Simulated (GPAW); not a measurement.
# ZrS2 (P-3m1) in GPAW: a series of runs, part 2 of 2

GPAW 26.7.0. The steps go on from the part before.

## Step 4: G0W0 quasiparticle levels, LDA+U

The input, run.py:

```python
import json
import numpy as np
from ase.dft.bandgap import bandgap
from ase.io import read, write
from gpaw import GPAW, PW
from gpaw.response.g0w0 import G0W0

atoms = read('ZrS2.cif')

calc = GPAW(mode=PW(500),
            xc='LDA',
            kpts={'size': (4, 4, 2), 'gamma': True},
            occupations={'name': 'fermi-dirac', 'width': 0.001},
            setups={'Zr': ':d,1.0'},
            nbands=24,
            convergence={'density': 1e-06},
            maxiter=150,
            txt='gpaw.txt')
atoms.calc = calc
energy = atoms.get_potential_energy()
calc.write('gs.gpw')
write('result.traj', atoms)
print(f'Energy: {energy:.6f} eV')
print('Fermi level:', round(calc.get_fermi_level(), 4), 'eV')
print(f'Gap: {bandgap(calc)[0]:.4f} eV, direct: {bandgap(calc, direct=True)[0]:.4f} eV')

calc.diagonalize_full_hamiltonian(nbands=216)
calc.write('full.gpw', mode='all')

ibz = calc.get_ibz_k_points()
kpts = list(range(len(ibz)))
gw = G0W0(calc='full.gpw',
          filename='gw',
          ecut=120,
          ecut_extrapolation=False,
          relbands=(-2, 2),
          kpts=kpts,
          integrate_gamma='reciprocal',
          nbands=212,
          ppa=True)
gw.calculate()
results = {mode: {key: np.asarray(r[key]).tolist() for key in ['f', 'eps', 'vxc', 'exx', 'sigma', 'Z', 'qp', 'sigma_eskn']}
           for mode, r in gw.all_results.items()}
json.dump({'kpts': ibz[kpts].tolist(), 'results': results}, open('gw.json', 'w'))
for mode, r in results.items():
    f, qp = np.array(r['f']), np.array(r['qp'])
    print(mode, 'quasiparticle energies (eV):')
    print(qp.round(3))
    print(mode, 'gap:', round(qp[f < 0.5].min() - qp[f > 0.5].max(), 4), 'eV')
```

The input, ZrS2.cif:

```cif
data_ZrS2
_cell_length_a 3.69138255
_cell_length_b 3.69138255
_cell_length_c 6.04107701
_cell_angle_alpha 90.00000000
_cell_angle_beta 90.00000000
_cell_angle_gamma 120.00000000
_space_group_name_H-M_alt 'P1'
_space_group_name_Hall 'P 1'
_space_group_IT_number 1
loop_
_space_group_symop_operation_xyz
'x,y,z'
loop_
_atom_site_label
_atom_site_type_symbol
_atom_site_symmetry_multiplicity
_atom_site_Wyckoff_symbol
_atom_site_fract_x
_atom_site_fract_y
_atom_site_fract_z
_atom_site_occupancy
Zr1 Zr 1 a 0.0000000000 0.0000000000 0.0000000000 1
S1 S 1 a 0.3333333333 0.6666666667 0.2379099700 1
S2 S 1 a 0.6666666667 0.3333333333 0.7620900300 1
```

Potentials or basis: the program's PAW data sets (release 1.2.1) made for this functional, pw.

Launch:

```sh
OMP_NUM_THREADS=1 python run.py
```

gpaw.txt:

```text
__  _  _
 | _ |_)|_||  |
 |__||  | ||/\| - 26.7.0

Input parameters:
  mode=PW(ecut=500.0),
  convergence={'density': 1e-06},
  kpts=MonkhorstPack(size=(4, 4, 2), gamma=True),
  maxiter=150,
  nbands=24,
  occupations=Occupations(name='fermi-dirac', width=0.001),
  setups={'Zr': ':d,1.0'},
  xc=XC(name='LDA')

Diagonalizing LCAO Hamiltonian
Converting LCAO to pw mode

            S

        S

       Zr

Atoms  # Å, Bohr magnetons
|   | symbol |         x |        y |        z |    initial magnetic moments |
|---|--------|-----------|----------|----------|-----------------------------|
| 0 |     Zr |  0.000000 | 0.000000 | 0.000000 | ( 0.0000,  0.0000,  0.0000) |
| 1 |      S | -0.000000 | 2.131221 | 1.437232 | ( 0.0000,  0.0000,  0.0000) |
| 2 |      S |  1.845691 | 1.065610 | 4.603845 | ( 0.0000,  0.0000,  0.0000) |

Unit cell  # Å
| periodic |         x |        y |        z |  lengths |     angles |
|----------|-----------|----------|----------|----------|------------|
|      yes |  3.691383 | 0.000000 | 0.000000 | 3.691383 |  90.000000 |
|      yes | -1.845691 | 3.196831 | 0.000000 | 3.691383 |  90.000000 |
|      yes |  0.000000 | 0.000000 | 6.041077 | 6.041077 | 120.000000 |

Number of symmetries: 12
Symmetry operations  # r_c * U_cc + t_c -> r_c
|    | kind |            matrix            |
|----|------|------------------------------|
|  0 |  σ   |  1, 1, 0,  0,-1, 0,  0, 0, 1 |
|  1 |  S6  |  1, 1, 0, -1, 0, 0,  0, 0,-1 |
|  2 |  E   |  1, 0, 0,  0, 1, 0,  0, 0, 1 |
|  3 |  C2  |  1, 0, 0, -1,-1, 0,  0, 0,-1 |
|  4 |  C2  |  0, 1, 0,  1, 0, 0,  0, 0,-1 |
|  5 |  C3  |  0, 1, 0, -1,-1, 0,  0, 0, 1 |
|  6 |  S6  |  0,-1, 0,  1, 1, 0,  0, 0,-1 |
|  7 |  σ   |  0,-1, 0, -1, 0, 0,  0, 0, 1 |
|  8 |  σ   | -1, 0, 0,  1, 1, 0,  0, 0, 1 |
|  9 |  i   | -1, 0, 0,  0,-1, 0,  0, 0,-1 |
| 10 |  C3  | -1,-1, 0,  1, 0, 0,  0, 0, 1 |
| 11 |  C2  | -1,-1, 0,  0, 1, 0,  0, 0,-1 |

BZ-sampling:
  Number of BZ points: 32
  Number of IBZ points: 8

  Monkhorst-Pack size: [4, 4, 2]
  Monkhorst-Pack shift: [0.125, 0.125, 0.25]

K-points  # in reciprocal-cell coordinates
|   |                                coordinates |     weight |
|---|--------------------------------------------|------------|
| 0 | (  0.00000000,   0.00000000,   0.00000000) | 0.03125000 |
| 1 | (  0.00000000,   0.00000000,   0.50000000) | 0.03125000 |
| 2 | (  0.25000000,   0.00000000,   0.00000000) | 0.18750000 |
| 3 | (  0.25000000,   0.00000000,   0.50000000) | 0.18750000 |
| 4 | (  0.50000000,   0.25000000,   0.00000000) | 0.18750000 |
| 5 | (  0.50000000,   0.25000000,   0.50000000) | 0.18750000 |
| 6 | (  0.50000000,   0.50000000,   0.00000000) | 0.09375000 |
| 7 | (  0.50000000,   0.50000000,   0.50000000) | 0.09375000 |

Plane wave coefficients: 1834
Cutoff: 500.0 eV

Spin-components: 1 (collinear spins)
Bands:           24
Projectors:      16
Spin-degeneracy: 2
Datatype:        complex128

Parallelization:
  kpt:    1
  domain: 1
  band:   1

Density:
  Valence electrons: 24.0
  Components: 1
  Grid points: [20 20 32]
  Charge: 0.0  # |e|

Potential:
  Grid points: [20 20 32]

species:
  Zr:
    name:    Zirconium
    Z:       40.0
    valence: 12
    core:    28
    charge:  0.0  # [|e|]
    Hubbard: {U: 1.0,  # eV
              l: 2,
              scale: True}
    compensation charges:
      type: gauss
      rc: 0.40  # [Å]
      lmax: 2
    cutoffs:
      filter: 2.39  # [Å]
      core: 1.59  # [Å]
    projectors
    | kind |    occ | energy [eV] | rcut [Å] |
    |------|--------|-------------|----------|
    |   4s |  2.000 |     -54.491 |    1.323 |
    |   5s |  2.000 |      -4.587 |    1.323 |
    |   4p |  6.000 |     -32.510 |    1.334 |
    |   5p |  0.000 |      -1.548 |    1.334 |
    |   4d |  2.000 |      -3.736 |    1.244 |
    |    d |        |      23.475 |    1.244 |

    Using partial waves for Zr as LCAO basis

  S:
    name:    Sulfur
    Z:       16.0
    valence: 6
    core:    10
    charge:  0.0  # [|e|]
    compensation charges:
      type: gauss
      rc: 0.24  # [Å]
      lmax: 2
    cutoffs:
      filter: 1.77  # [Å]
      core: 1.66  # [Å]
    projectors
    | kind |    occ | energy [eV] | rcut [Å] |
    |------|--------|-------------|----------|
    |   3s |  2.000 |     -17.278 |    0.974 |
    |   3p |  4.000 |      -7.106 |    0.979 |
    |    s |        |       9.933 |    0.974 |
    |    p |        |      20.105 |    0.979 |
    |    d |        |       0.000 |    0.900 |

    Using partial waves for S as LCAO basis

Reference energy: -119435.730582  # eV

eigensolver:
  PPCG
  Converge bands: occupied
  niter=2

density mixing:
  MSR1-Mixer
  Pratt-step length: 0.05
  Maximum mixing coefficient: 0.75
  Old densities: 10
  SVD Regularization: 0.005
  Good broyden scale: 1.0
  Trust region scale: 1.0
  Backstep threshold: 4.0
  History deletion threshold: 6.0
  Fourier metric: weight=20.0, sigma=0.015

occupation numbers:
  Fermi-Dirac:
    width: 0.0010  # eV

poisson solver:
  ecut: 4000.0  # eV

xc functional:
  name: None

convergence criteria:
- Maximum integral of absolute [dens]ity change: 1e-06 electrons / valence electron
- Maximum [total energy] change in last 3 cyles: 0.0005 eV / valence electron
- Maximum integral of absolute [eigenst]ate change: 4e-08 eV^2 / valence electron
maximum number of iterations: 150

SCF iterations
|iter     | |      energy | eigst |  dens |
|---------|-|-------------|-------|-------|
|iter:   1| |  -22.359394 | +0.13 |       |
|iter:   2| |  -22.148902 | -1.52 | -1.01 |
|iter:   3| |  -21.447356 | -1.11 | -1.06 |
|iter:   4| |  -21.436384 | -2.29 | -1.56 |
|iter:   5| |  -21.430677 | -2.92 | -1.82 |
|iter:   6| |  -21.428457c| -3.66 | -2.05 |
|iter:   7| |  -21.428459c| -5.30 | -3.31 |
|iter:   8| |  -21.428460c| -6.74 | -3.75 |
|iter:   9| |  -21.428460c| -7.52c| -4.69 |
|iter:  10| |  -21.428460c| -8.26c| -5.51 |
|iter:  11| |  -21.428460c| -8.63c| -5.94 |
|iter:  12| |  -21.428460c| -9.13c| -6.70c|

Converged in 12 steps
Energy contributions relative to reference atoms: (reference = -119435.730582)

Energy contributions:
  Kinetic:          13.067195
  Coulomb:         -17.293471
  Zero:              0.394555
  External:          0.000000
  Xc:              -17.596739
  Entropy:          -0.000000
  Spinorbit:         0.000000
  ----------------------------
  Free energy:     -21.428460
  Extrapolated:    -21.428460

dipole moment: (-6.752802, -11.696196, -22.102394)  # |e|*Ang

Fermi level: 5.078
Eigenvalues  # (at kpt = [0.000, 0.000, 0.000])
| band index |      eig [eV] | occ [0-2] |
|------------|---------------|-----------|
|          0 |       -44.802 |     2.000 |
|        ... |               |           |
|          4 |        -8.172 |     2.000 |
|          5 |        -6.735 |     2.000 |
|          6 |         0.123 |     2.000 |
|          7 |         1.617 |     2.000 |
|          8 |         1.617 |     2.000 |
|          9 |         4.309 |     2.000 |
[... 8 lines left out ...]
|         18 |        10.053 |     0.000 |
|         19 |        13.772 |     0.000 |
|        ... |               |           |
|         23 |        18.206 |     0.000 |

Gap: 1.071 eV
Transition (v -> c):
  (s=0, k=0, n=11, [0.00, 0.00, 0.00]) -> (s=0, k=7, n=12, [0.50, 0.50, 0.50])
Direct/indirect transitions are different
Direct gap: 1.686 eV
Transition at: (s=0, k=0, n=11, [0.00, 0.00, 0.00])
# Writing to gs.gpw (mode='')

Matrix size: 1834x1834
# Writing to full.gpw (mode='all')
```

Results:

```yaml
Free_energy: -21.4285 eV
Band_gap_on_the_k_mesh_mean-field_level: 1.07 eV, indirect (least direct gap 1.69 eV)
Quasiparticle_gap: 2.17 eV
Least_direct_quasiparticle_gap: 2.97 eV
```

Caveat: the k mesh is coarse (spacing up to 0.52 Å⁻¹), so the values aren't converged; on this mesh the treatment of q = 0 moves the result by about a tenth of an eV; the long-wavelength limit can be off by several per cent where d states take part; response on these states lacks terms of the Hamiltonian.

## Step 5: The runs side by side

| task | level | potentials or basis | spin | U | k mesh | cutoff (eV) | smearing | band path | band points | spin axis theta (degrees) | spin axis phi (degrees) | response ecut | mesh quality | gap on the mesh (eV) | pressure (GPa) | largest force (eV/Å) |
| --- | --- | --- | --- | --- | --- | --- | --- | --- | --- | --- | --- | --- | --- | --- | --- | --- |
| band structure | r2SCAN+U | GPAW PAW data sets (gpaw-data 1.2.1), pw | off | Zr d U = 1 eV | 6 × 6 × 3 | 600 | fermi-dirac 0.05 eV | GMKGALHA,LM,KH | 80 | - | - | - | not flagged | 1.60 | 0.7 | 0.04 |
| band structure | mBEEF | GPAW PAW data sets (gpaw-data 1.2.1), pw | SOC, no magnetisation | - | 6 × 6 × 3 | 600 | fermi-dirac 0.05 eV | GMKGALHA,LM,KH | 80 | 54.7 | 45 | - | not flagged | 1.58 | -0.2 | 0.26 |
| G0W0 quasiparticle levels | LDA+U | the program's PAW data sets (release 1.2.1) made for this functional, pw | off | Zr d U = 1 eV | 4 × 4 × 2 | 500 | fermi-dirac 0.001 eV | - | - | - | - | 120 eV | coarse | - | - | - |

Alike in all rows: cell as given.

Caveats: some runs use coarse meshes; the PAW data sets were made with another functional, which shifts forces and pressure a little (some runs); the mesh misses the band edges, which the band path finds closer together (some runs); spin-orbit coupling was added after a scalar SCF, so levels and gaps hold it while energy, forces, pressure and moments don't (some runs); this program's spin-orbit splittings come out too wide for heavy elements (some runs); on this mesh the treatment of q = 0 moves the result by about a tenth of an eV (some runs); the long-wavelength limit can be off by several per cent where d states take part (some runs); response on these states lacks terms of the Hamiltonian (some runs).

Absolute energies hang on the potentials; compare differences alone.

## Step 6: Against experiment

Step 2. A measured gap of ZrS2 is 1.68 eV (indirect; quoted in “Stress-Tuned Optical Transitions in Layered 1T-MX2 (M= Hf, Zr, Sn; X= S, Se) Crystals”, 2022, arxiv:2210.12074); the calculated 1.51 eV misses it by -0.17 eV. Spin-orbit coupling on Zr is left out. The value is that of r2SCAN+U, without temperature or zero-point motion. The cell is a database's relaxed one, not the measured one, which moves gaps too.

Step 3. Against the measured gap of ZrS2, 1.68 eV (indirect; quoted in “Stress-Tuned Optical Transitions in Layered 1T-MX2 (M= Hf, Zr, Sn; X= S, Se) Crystals”, 2022, arxiv:2210.12074), the calculated 1.51 eV is off by -0.17 eV. The value is that of mBEEF, without temperature or zero-point motion. The cell is a database's relaxed one, not the measured one, which moves gaps too.
